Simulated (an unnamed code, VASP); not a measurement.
This is a calculation of HfS2 for VASP 6.6.1.

Contents of INCAR:

```
SYSTEM = HfS2
  ALGO = Normal
  EDIFF = 1E-7
  ENCUT = 520
  GGA = PE
  ISIF = 2
  ISMEAR = -1
  LASPH = .TRUE.
  LCHARG = .FALSE.
  LREAL = .FALSE.
  LWAVE = .FALSE.
  NBANDS = 18
  NELM = 60
  PREC = Accurate
  SIGMA = 0.05
```

File KPOINTS:

```
k-points
0
G
  8 8 5
  0 0 0
```

The input POSCAR:

```
HfS2
1.0
    3.6396641800      0.0000000000      0.0000000000
   -1.8198320900      3.1520416411      0.0000000000
    0.0000000000      0.0000000000      6.0555624700
Hf S
1 2
Direct
    0.0000000000      0.0000000000      0.0000000000
    0.3333333333      0.6666666667      0.2360479500
    0.6666666667      0.3333333333      0.7639520500
```

Potentials or basis: VASP PAW PBE potentials, release 64 (Hf_pv, S).

The run is started by

```sh
$ cat potpaw_PBE.64/Hf_pv/POTCAR potpaw_PBE.64/S/POTCAR > POTCAR
$ mpirun -np 1 vasp_std > vasp.out
```

Translate it to the unnamed code. Potentials there: unnamed-code PAW.

As run (the cutoff follows the program's own potentials):

Contents of input.yaml:

```yaml
crystal:
  lattice:
    - [3.63966418, 0.0, 0.0]
    - [-1.81983209, 3.1520416411, 0.0]
    - [0.0, 0.0, 6.05556247]
  atoms:
    - { symbol: Hf, position: [0.0, 0.0, 0.0] }
    - { symbol: S, position: [0.3333333333, 0.6666666667, 0.23604795] }
    - { symbol: S, position: [0.6666666667, 0.3333333333, 0.76395205] }
hamiltonian:
  xc: pbe
  pseudopotentials: { kind: paw }
kpoints:
  mp_grid: { grid: [8, 8, 5] }
scf:
  occupations: { method: fermi_dirac, width: 0.05 }
output:
  forces: true
  stress: true
  eigenvalues: true
```

Potentials or basis: unnamed-code PAW.

Command:

```sh
$ dft run input.yaml --threads 1 --pin off --max-ram 3584MiB --backend cpu --events-out ev --progress --plain --runs-dir out
```

Both were run:

|  | VASP | unnamed code | unnamed code less VASP |
| --- | --- | --- | --- |
| gap on the k mesh at the Fermi level (eV) | 1.22 | 1.20 | -0.017 |
| least direct gap on the mesh (eV) | 1.93 | 1.92 | -0.012 |
| pressure (GPa) | 1.3 | 1.9 | +0.56 |
| largest component of the traceless stress (GPa) | 0.65 | 0.56 | -0.088 |
| rms of the force components (eV/Å) | 0.070 | 0.102 | +0.0315 |

Atom by atom the forces differ by 0.031 eV/Å (rms over components). The two sets of potentials don't hold the same shells in valence.

Caveats: spin-orbit coupling is left out, which moves the levels of the heavy elements; this functional lacks dispersion, which binds the layers, so the pressure and a relaxed spacing across them are unreliable; an odd mesh through Γ misses points on the zone boundary, where band edges often lie (VASP); odd divisions of the mesh miss points on the zone boundary, where band edges often lie, so the gap on the mesh can be too wide (unnamed code). As with any semilocal functional, this PBE gap is likely too small.

Run times:

|  | VASP | unnamed code |
| --- | --- | --- |
| wall time | not given | 3.2 s |
| run on | 1 core | 1 thread |
| processor | Intel Xeon Platinum 8559C (Emerald Rapids) | Intel Xeon at 2.3 GHz |
| launch command | `mpirun -np 1 vasp_std > vasp.out` | `dft run input.yaml --threads 1 --pin off --max-ram 3584MiB --backend cpu --events-out ev --progress --plain --runs-dir out` |

Each time is that of a single run on a host shared with other jobs, which can slow it. A run may also have computed things that aren't shown. The unnamed code was a development build.
